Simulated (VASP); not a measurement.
CuCl:

```
Cu Cl
1.0
     3.91000    0.00000    0.00000
    -1.95500    3.38616    0.00000
     0.00000    0.00000    6.42000
Cu Cl
2 2
Direct
  0.33333 0.66667 0.00000
  0.66667 0.33333 0.50000
  0.33333 0.66667 0.38500
  0.66667 0.33333 0.88500
```

| Property | Result |
| --- | --- |
| Program | VASP 6.6.1 |
| Task | relaxation of cell and atoms |
| Functional | PBE |
| Potentials or basis | VASP PAW PBE potentials, release 64 (Cu, Cl) |
| Cutoff | 600 eV |
| k mesh | 9 × 9 × 4 |
| Occupations | gaussian, width 0.03 eV |
| Spin | no spin polarisation |

At the start: pressure -2.3 GPa; volume 21.25 Å³/atom.

Problem. How do energy, volume and symmetry change on relaxing?

Solution. Over 18 steps the energy falls by 11.4 meV/atom and the volume is 20.01 Å³/atom (-5.8 %); space group P6_3mc (No. 186, to 0.05 Å).

Step by step:
```
step  energy change (eV)  largest force (eV/Å)  pressure (GPa)  volume (Å³)
   1              0.0000                0.0465           -2.31        85.00
   2             -0.0358                0.0782           -0.67        81.29
   3             -0.0376                0.0903            0.29        79.74
   4             -0.0380                0.0876            0.09        80.09
   5             -0.0402                0.0687            0.16        80.01
   6             -0.0408                0.0106            0.19        79.83
   7             -0.0413                0.0378            0.12        79.91
   8             -0.0421                0.0333            0.02        80.13
   9             -0.0428                0.0269           -0.16        80.42
  10             -0.0427                0.0148           -0.50        81.01
  11             -0.0430                0.0218           -0.36        80.71
  12             -0.0433                0.0200           -0.33        80.66
  13             -0.0443                0.0158           -0.26        80.54
  14             -0.0454                0.0070           -0.16        80.29
  15             -0.0444                0.0159            0.07        79.78
  16             -0.0455                0.0012           -0.04        80.15
  17             -0.0455                0.0022           -0.11        80.17
  18             -0.0456                0.0013           -0.06        80.05
```

Final structure:
```
Cu Cl
1.0
     3.82246    0.00000    0.00000
    -1.91123    3.31035    0.00000
     0.00000    0.00000    6.32587
Cu Cl
2 2
Direct
  0.33333 0.66667 0.00789
  0.66667 0.33333 0.50789
  0.33333 0.66667 0.37711
  0.66667 0.33333 0.87711
```

The PBE cell relaxation behind this (4 atoms in its input) took 9.2 min on one MPI rank of Intel Xeon Platinum 8559C (Emerald Rapids). Launch command: `mpirun -np 1 vasp_std > vasp.out`. The host was shared with other jobs.
